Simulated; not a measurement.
# AgI: frozen-core PAW against all-electron methods

```
Ag I
1.0
     4.62580    0.00000    0.00000
     0.00000    4.62580    0.00000
     0.00000    0.00000    6.00000
Ag I
2 2
Direct
  0.00000 0.00000 0.00000
  0.50000 0.50000 0.00000
  0.50000 0.00000 0.30000
  0.00000 0.50000 0.70000
```

Atom numbers follow the list: Ag1, Ag2, I3, I4.

The cell is COD entry 1509387, as deposited and not checked against the literature; nothing was relaxed. The listed cell was then made from it by scaling, straining or moving an atom.

Spin–orbit coupling is left out, though it moves levels of the heavy atoms by tenths of an eV or more.

Methods: DFT, PBEsol, PAW with the program's default frozen-core files, scalar-relativistic; DFT, PBEsol, all-electron PAW with datasets made for the crystal, scalar-relativistic; DFT, PBEsol, all-electron LAPW, scalar-relativistic.

For PAW: a Γ-centred 5×5×4 k mesh, Fermi–Dirac smearing of 0.01 eV, cutoff 420 eV, no spin polarisation; the PAW files were made with PBE, and the program remakes their frozen cores for this functional. The crystal-made all-electron datasets (AE datasets) take a cutoff of 240 eV at this cell. LAPW targets a basis error of 1 meV/atom. The runs share mesh, smearing and spin set-up. Plane-wave (PAW) pressures include the program's estimate of the Pulay term.

Stress and pressure are positive in compression.

The change that made this cell: equal xx and yy strain of +1 %.

| quantity | PAW | AE datasets | LAPW |
| --- | --- | --- | --- |
| pressure (GPa) | -2.75 | -2.75 | -2.75 |
| stress xx (GPa) | -2.97 | -2.96 | -2.96 |
| stress zz (GPa) | -2.33 | -2.32 | -2.32 |
| force on I3, z (eV/Å) | -0.575 | -0.573 | -0.574 |
| band gap (eV) | 1.190 | 1.191 | 1.191 |

Timing: 3 timed runs behind this (inputs of 4 atoms) took 7.2 to 34 s of wall time each, on one thread of Intel Xeon Platinum 8488C (Sapphire Rapids). Launch command: `dft run input.yaml --threads 1 --pin off --max-ram 6144MiB --backend cpu --events-out ev --progress --plain --runs-dir out`. The hosts were shared, and the program was a development build.
